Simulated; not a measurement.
## Ionic part of the dielectric constant of RbCl, mode by mode

The calculation used DFT LDA, scalar-relativistic, plane waves, PAW. Cutoff 420 eV, 6×6×6 k-points (Γ-centred), fixed occupations. No spin polarisation. Phonons by linear response, acoustic sum rule imposed.

It takes space group Pm-3m (No. 221, cubic). Conventional cell: a = 3.785 Å, b = 3.785 Å, c = 3.785 Å, α = 90.00°, β = 90.00°, γ = 90.00°. Around Rb (site symmetry m-3m) lie 8 Cl at 3.28 Å. Cl (site symmetry m-3m) is surrounded by 8 Rb at 3.28 Å.

The primitive cell has V = 54.21 Å³ and ε∞,xx = 2.903. Each polar mode adds Δε = (4.92064×10⁷/V)·S/ν² along x, with S its oscillator strength in e²/amu, ν in cm⁻¹ and V in Å³.

Task: From these modes, find each Δε and ε0,xx.
```
ν (cm⁻¹) S_xx (e²/amu)
   120.1         0.0607
```

Result:
```tsv
ν (cm⁻¹)	Δε
120.1	3.82
```

The sum is 3.822, so ε0,xx = 6.73; the run's tensor has 6.73.

Task: Where do the longitudinal modes lie for a wave vector along x?

Result: At 183 cm⁻¹. The Lyddane–Sachs–Teller product Π(ν_LO/ν_TO)² = 2.32 matches ε0/ε∞ = 2.32.

This CsCl-type form isn't the usual stable structure of the compound.

Timing: the LDA phonon run behind this needed 8.2 s of wall time on one thread (processor not recorded). The program was a development build.
